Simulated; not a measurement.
A 5-atom cell of TlO₃I (R3m) from a materials database, relaxed with r2SCAN+rVV10. The symmetry is R3m (No. 160, trigonal); a = 6.258 Å, c = 7.863 Å in the conventional setting, 17.78 Å³ an atom. Tl is surrounded by 12 O at 2.94–3.49 Å; I is surrounded by 3 O at 1.82 Å; O is surrounded by 1 I at 1.82 Å and 4 Tl at 2.94–3.49 Å.

```
Tl I O
1.0
     3.12909    1.80658    2.62087
    -3.12909    1.80658    2.62087
     0.00000   -3.61316    2.62087
Tl I O
1 1 3
Direct
  0.00451 0.00451 0.00451
  0.50126 0.50126 0.50126
  0.90701 0.46246 0.46246
  0.46246 0.90701 0.46246
  0.46246 0.46246 0.90701
```

The questions ask for values computed with an electronic-structure code on this geometry. (Simulation; spin polarisation is off.)

Question: What gap does PBE give, and where are the band edges?

Answer: With PBE the gap is 2.67 eV and direct, at T.

Question: How does the gap change from PBE to DDH-PBE0 (4×4×4)?

Answer: The DDH-PBE0 gap is direct at T: 4.08 eV. The share of exact exchange is 0.208. The gap differs by +1.41 eV from PBE's.

Question: Estimate the gap with PBE0 on 4×4×4.

Answer: With PBE0 the gap is 4.38 eV and direct, at T. The gap differs by +1.72 eV from PBE's.

Question: Order these levels by the gap that they give, smallest first.
A. LC-ωPBE
B. r2SCAN
C. LDA
D. PBE
E. PBE0
F. HSE06
G. DDH-PBE0

Answer: C (2.60 eV), D (2.67 eV), B (2.98 eV), F (3.67 eV), G (4.08 eV), E (4.38 eV), A (8.62 eV).

Question: Roughly how does the cost of the PBE0 run (4×4×4) compare with r2SCAN's (6×6×6)?

Answer: About 7 times as much (2.7 core-minutes against 23 core-seconds, on 4 threads of Arm Neoverse V2, with other jobs on the host).

Question: What are ε∞ and the Born charges with r2SCAN?

Answer: The electronic dielectric tensor ε∞ is 4.76 along x and y, 4.08 along z. Born charges, averaged over directions: Tl +1.92, I +4.13, O -2.02 e.

Spin-orbit coupling is left out; in compounds of Pb, Bi, Tl or Hg it can lower a gap by up to about 1 eV, split its edges or invert the bands.

The meshes of the hybrids are coarse, so their gaps aren't converged to the digits shown.
